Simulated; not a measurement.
A plane-wave DFT run (scalar-relativistic PAW potentials unless the input names others): input and command.

```yaml
crystal:
  lattice:
    - [0.0, 3.7763639248, 3.7763639248]
    - [3.7763639248, 0.0, 3.7763639248]
    - [3.7763639248, 3.7763639248, 0.0]
  atoms:
    - { symbol: "Y", position: [0.0, 0.0, 0.0] }
    - { symbol: "Y", position: [0.25, 0.25, 0.25] }
    - { symbol: Rh, position: [0.625, 0.625, 0.625] }
    - { symbol: Rh, position: [0.125, 0.625, 0.625] }
    - { symbol: Rh, position: [0.625, 0.625, 0.125] }
    - { symbol: Rh, position: [0.625, 0.125, 0.625] }
basis:
  ecutwfc: 420
kpoints:
  mp_grid: { grid: [10, 10, 10] }
hamiltonian:
  xc: gga
scf:
  occupations: { method: gaussian, width: 0.1 }
  max_iter: 100
output:
  forces: true
  eigenvalues: true
  stress: true
relax:
  adjacent_minimum: "off"
  f_tol: 0.01
  max_steps: 80
  cell: { stress_tol: 0.05 }
```

```bash
dft run input.yaml --threads 1 --pin off --max-ram 2560MiB --backend cpu --events-out ev --progress --plain --runs-dir out
```

Problem. Will this input run?

Solution. The program refuses it, because of an unknown functional (hamiltonian.xc: "pbe" → "gga"). With the sound run's settings it is accepted.

Abridged log:
```
Error: YAML parse error: error: line 18 column 7: hamiltonian.xc: unknown variant `gga`, expected one of `lda`, `lda-pw`, `pw92`, `pbe`, `pbesol`, `rpbe`, `revpbe`, `blyp`, `pbe0`, `revpbe0`, `b3lyp`, `b3lyp5`, `hse06`, `wpbeh`, `hiss`, `lc_wpbe`, `cam_b3lyp`, `hf`, `r2scan`, `r2scanh`, `r2scan0`, `r2scan50`
  --> <input>:18:7
   |
16 |   mp_grid: { grid: [10, 10, 10] }
17 | hamiltonian:
18 |   xc: gga
   |       ^ hamiltonian.xc: unknown variant `gga`, expected one of `lda`, `lda-pw`, `pw92`, `pbe`, `pbesol`, `rpbe`, `revpbe`, `blyp`, `pbe0`, `revpbe0`, `b3lyp`, `b3lyp5`, `hse06`, `wpbeh`, `hiss`, `lc_wpbe`, `cam_b3lyp`, `hf`, `r2scan`, `r2scanh`, `r2scan0`, `r2scan50`
19 | scf:
20 |   occupations: { method: gaussian, width: 0.1 }
   |
```